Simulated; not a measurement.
# Li2O with fluorine replacing O: Gradients around a point defect

Defect: fluorine replacing O, cell charge +1, 24 atoms; a supercell of Li2O (antifluorite type, Fm-3m) built from a measured structure from the Crystallography Open Database (COD), with all atoms left at the host's positions.

Space group Fm-3m (No. 225); a = 9.2200 Å.

```csv
site,Wyckoff,site symmetry,x,y,z
Li1,32f,.3m,0.1250,0.1250,0.1250
Li4,32f,.3m,0.6250,0.3750,0.3750
F,4a,m-3m,0.0000,0.0000,0.0000
O18,24d,m.mm,0.2500,0.2500,0.0000
O24,4b,m-3m,0.5000,0.5000,0.5000
```

One atom of each set is listed; the run and its k-mesh use a cell of 24 atoms with edges of 6.52, 6.52, 6.52 Å.

The numbers come from a DFT calculation (PBE, plane waves and PAW, scalar-relativistic, 420 eV cutoff, Γ-centred 4×4×4 k-points, Fermi–Dirac smearing 0.01 eV, cell charge +1).

C_Q = eQV_zz/h, which is 24.18 MHz for Q = 1 b and V_zz = 10²¹ V/m²; η = (V_xx − V_yy)/V_zz.

Moments used: Q(7Li) = -40.10 mb; Q(17O) = -25.58 mb. A dash for C_Q marks nuclei without such a moment.

Problem. List the sites by distance from the defect with their parameters.

Solution. The run is not spin-polarised.

| site | atoms alike | distance (Å) | V_zz (10²¹ V/m²) | η | C_Q (MHz) |
| --- | --- | --- | --- | --- | --- |
| F | 1 | 0.00 | 0.00 | – | – |
| Li1 | 8 | 2.00 | 0.27 | 0.00 | -0.263 |
| O18 | 6 | 3.26 | 1.88 | 0.04 | -1.16 |
| Li4 | 8 | 3.82 | -0.032 | 0.00 | 0.031 |
| O24 | 1 | 4.61 | 0.00 | – | 0 |

In the pure host every site is cubic and has no gradient, so all of these come from the defect and its images; values under about 0.05 can also be numerical noise.

The impurity has 8 Li at 2.00 Å.

The defect repeats with the cell of 24 atoms, so it feels its images. O18, Li4 and O24 lie about as near to a second image as to the first, so V_zz and η there (zeros too) aren't those beside a lone defect. A uniform background compensates the cell's charge. The cell keeps the host's lattice, and with the defect in it the PBE pressure is 9 GPa (in a charged cell this depends on the convention for the mean potential). The neighbours have not yet relaxed around the defect (largest force 1.2 eV/Å), and relaxing can change the values around it severalfold.

The run took 9.5 s of wall time (9.5 s of CPU time) and 0.49 GiB at its peak, on 1 thread of Arm Neoverse V2 (aarch64; 8 cores open to the job, memory cap 3.0 GiB, no GPU), a shared host with a load of 0.4 a core.
